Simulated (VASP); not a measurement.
Crystal: KS.

```
CELL_PARAMETERS angstrom
8.51254 0.00000 0.00000
-4.25627 7.37208 0.00000
0.00000 0.00000 5.84614
ATOMIC_POSITIONS crystal
K 0.30714 0.00000 0.00000
K 0.69286 0.69286 0.00000
K 0.00000 0.30714 0.00000
K 0.64214 0.00000 0.50000
K 0.35786 0.35786 0.50000
K 0.00000 0.64214 0.50000
S 0.00000 0.00000 0.31902
S 0.00000 0.00000 0.68098
S 0.33333 0.66667 0.18224
S 0.33333 0.66667 0.81776
S 0.66667 0.33333 0.81776
S 0.66667 0.33333 0.18224
```

The cell comes from a database or a generator and needn't be the stable form of this composition.

| Property | Result |
| --- | --- |
| Program | VASP 6.6.1 |
| Task | single point |
| Functional | PBE |
| Potentials or basis | VASP PAW PBE potentials, release 64 (K_sv, S) |
| Cutoff | 520 eV |
| k mesh | 4 × 4 × 5 |
| Occupations | fermi-dirac, width 0.05 eV |
| Spin | no spin polarisation |

On this cell: pressure 0.7 GPa; largest force 0.146 eV/Å; band gap on the k mesh 1.71 eV, indirect (least direct gap 2.02 eV).

The same run follows on a disturbed copy (atoms moved at random, drawn with an rms of 0.05 Å):

```xyz
12
Lattice="8.5125 0.0000 0.0000 -4.2563 7.3721 0.0000 0.0000 0.0000 5.8461" Properties=species:S:1:pos:R:3 pbc="T T T"
K     2.6400    0.0322    0.0283
K     2.9297    5.1010    0.0123
K    -1.3263    2.2782   -0.0194
K     5.4599   -0.0132    2.9246
K     1.5145    2.6094    2.8714
K    -2.6936    4.7248    2.8705
S     0.0671    0.0385    1.8636
S    -0.0147    0.0300    3.9597
S    -0.0265    4.8781    1.0632
S     0.0217    4.8926    4.7983
S     4.2358    2.3571    4.7759
S     4.2879    2.4590    1.0175
```

Q: What changes?

A: The energy moves by +5.8 meV/atom; pressure 1.0 GPa; largest force 0.745 eV/Å; band gap on the k mesh 1.75 eV, indirect (least direct gap 2.06 eV).

Forces on the atoms (eV/Å):
```
K   -0.099 -0.180 -0.058
K    0.108  0.014 -0.044
K    0.062 -0.098 -0.028
K    0.033 -0.012 -0.025
K    0.065  0.084  0.082
K   -0.081  0.012  0.094
S   -0.125 -0.118 -0.425
S    0.010 -0.102  0.434
S    0.071  0.079  0.364
S   -0.049  0.048 -0.407
S    0.044  0.228 -0.708
S   -0.039  0.045  0.721
```

Stress tensor (GPa, compression positive):
```
 0.65  0.17 -0.06
 0.17  0.61  0.00
-0.06  0.00  1.82
```

Caveats: an odd mesh through Γ misses points on the zone boundary, where band edges often lie.

Run times: of two timed runs behind this (PBE single point; inputs of 12 atoms), the shorter took 4.9 min of wall time and the longer 20 min, on one MPI rank of Intel Xeon Platinum 8488C (Sapphire Rapids). Launch command: `mpirun -np 1 vasp_std > vasp.out`. The hosts were shared with other jobs.
